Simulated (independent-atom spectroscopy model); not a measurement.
# Nd₂O₃: electron backscattering and penetration

Material: Nd₂O₃, density 7.281 g/cm³ (from a cell in the Crystallography Open Database). Simulated by single-scattering Monte Carlo in a thick homogeneous target (6000 tracks per energy, so values carry statistical noise): Dirac partial-wave elastic cross sections of free atoms and continuous slowing down by the Joy-Luo formula, without straggling or secondary electrons. Tracks are followed down to 3 % of the beam energy or 100 eV, whichever is larger.

Beam tilt 60° from the normal.

```
beam (keV)  backscatter coefficient  mean exit energy / beam energy  depth holding 99 % of tracks (nm)  median deposition depth (nm)  radius holding 90 % of exits (nm)
         3                     0.53                            0.75                                 64                            14                                 37
        10                     0.56                            0.79                                390                            99                                230
        15                     0.57                            0.80                                740                           190                                420
```

Run: 0.81 s of CPU time on 1 thread of Intel(R) Xeon(R) Processor @ 2.60GHz (shared host), peak memory 0.87 GiB.
